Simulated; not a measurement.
# LaAl2Ge2 (P-3m1): a single-point run

Wanted: a converged single-point run for LaAl2Ge2 (P-3m1), and a check of what comes out. The structure is shown as the input types it.

Computed with an electronic-structure code (DFT PBE, spin-orbit coupling, plane waves, PAW, unless a step's input says otherwise).

2 further runs of the same task are left out: 1 that didn't finish, 1 set aside as unsound or not needed.

### 1 The structure to begin with

The structure is trigonal, space group P-3m1 (No. 164). Conventional cell: a = 4.321 Å, b = 4.321 Å, c = 7.034 Å, α = 90.00°, β = 90.00°, γ = 120.00°. La (site symmetry -3m) is surrounded by 6 Ge at 3.14 Å and 6 Al at 3.56 Å. Al (site symmetry 3m) is surrounded by 4 Ge at 2.58 to 2.59 Å. Ge (site symmetry 3m) has 4 Al at 2.58 to 2.59 Å as nearest neighbours.

Coordinates:

```
CELL_PARAMETERS angstrom
4.32126 0.00000 0.00000
-2.16063 3.74232 0.00000
0.00000 0.00000 7.03370
ATOMIC_POSITIONS crystal
La 0.00000 0.00000 0.00000
Al 0.33333 0.66667 0.63825
Al 0.66667 0.33333 0.36175
Ge 0.33333 0.66667 0.26997
Ge 0.66667 0.33333 0.73003
```

### 2 Running it

input.yaml reads:

```yaml
crystal:
  lattice:
    - [4.321257550541, 2.886761151657e-11, 0.0]
    - [-2.160628775296, 3.74231881505, 0.0]
    - [0.0, 0.0, 7.033702656]
  atoms:
    - { symbol: La, position: [0.0, 0.0, 0.0] }
    - { symbol: Al, position: [0.3333333333333, 0.6666666666667, 0.6382525777] }
    - { symbol: Al, position: [0.6666666666667, 0.3333333333333, 0.3617474223] }
    - { symbol: Ge, position: [0.3333333333333, 0.6666666666667, 0.2699664948] }
    - { symbol: Ge, position: [0.6666666666667, 0.3333333333333, 0.7300335052] }
basis:
  ecutwfc: 420
  ecutrho_ratio: 4
kpoints:
  mp_grid: { grid: [8, 8, 4] }
hamiltonian:
  xc: pbe
scf:
  occupations: { method: fixed }
  max_iter: 75
output:
  forces: true
  stress: true
magnetization:
  noncollinear: true
  spin_orbit: true
```

Command:

```
$ dft run input.yaml --threads 4 --pin off --max-ram 8192MiB --backend cpu --events-out ev --progress --plain --runs-dir out
```

What happens when this is run?

This run ends as converged, with warnings (band overlap at count, metallic iterate, unresolved pair at count). Its log warns: «a fill by count may have filled part of one level: at k-index 2 the highest filled band, 8.712578 eV, and the lowest empty band, 8.712578 eV, stand 0.000e0 eV apart ...»

Look at the input: scf.occupations.method is fixed; scf.occupations.width is missing. The risk: fixed occupations where they can't hold. It still converged here, which does not make the setting sound.

The test: set scf.occupations.method to gaussian and scf.occupations.width to 0.05.

Cost: of two timed runs behind this (inputs of 5 atoms), the shorter took 19 s of wall time and the longer 2.7 min, on 4 threads of Arm Neoverse V1. The hosts were shared with other jobs. The program was a development build.
